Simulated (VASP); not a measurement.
Runs of VASP 6.6.1 on SnAu (Yuanjiangite). The structure is hexagonal, space group P6_3/mmc (No. 194). The conventional cell has a = 4.314 Å, b = 4.314 Å, c = 5.512 Å, α = 90.00°, β = 90.00°, γ = 120.00°. Sn (site symmetry -6m2) is surrounded by 6 Au at 2.85 Å. Au (site symmetry -3m) is surrounded by 2 Au at 2.76 Å and 6 Sn at 2.85 Å. 

```tsv
task	level	potentials or basis	spin	cell	cutoff (eV)	k mesh for the DOS	occupations for the DOS	pressure (GPa)
relaxation of cell and atoms	PBEsol	VASP PAW PBE potentials, release 64 (Sn_d, Au)	off	relaxed	600	-	-	0.0
band structure	PBEsol	VASP PAW PBE potentials, release 64 (Sn_d, Au)	off	P6_3/mmc, 22.56 Å³/atom	520	-	-	-0.1
band structure	PBEsol	VASP PAW PBE potentials, release 64 (Sn_d, Au)	SOC, no magnetisation	P6_3/mmc, 22.56 Å³/atom	520	-	-	(a)
band structure	LDA	VASP PAW LDA potentials, release 64 (Sn_d, Au)	off	P6_3/mmc, 22.56 Å³/atom	520	-	-	-2.3
```

Alike in all rows: k mesh 12 × 12 × 7; smearing methfessel-paxton 0.1 eV.

**Question.** Fill in the values left out.

**Answer.** (a) -0.7.

Caveats: the PAW data sets were made with another functional, which shifts forces and pressure a little (some runs).

Wall-clock times with 4 atoms in the input: PBEsol band structure, 46 s; LDA band structure, 52 s; PBEsol cell relaxation, 89 s; PBEsol band structure with spin-orbit coupling, 5.4 min. They ran on 4 MPI ranks of Intel Xeon 6975P-C (Granite Rapids). This isn't a like-for-like benchmark. The hosts were shared, so the times are rough.
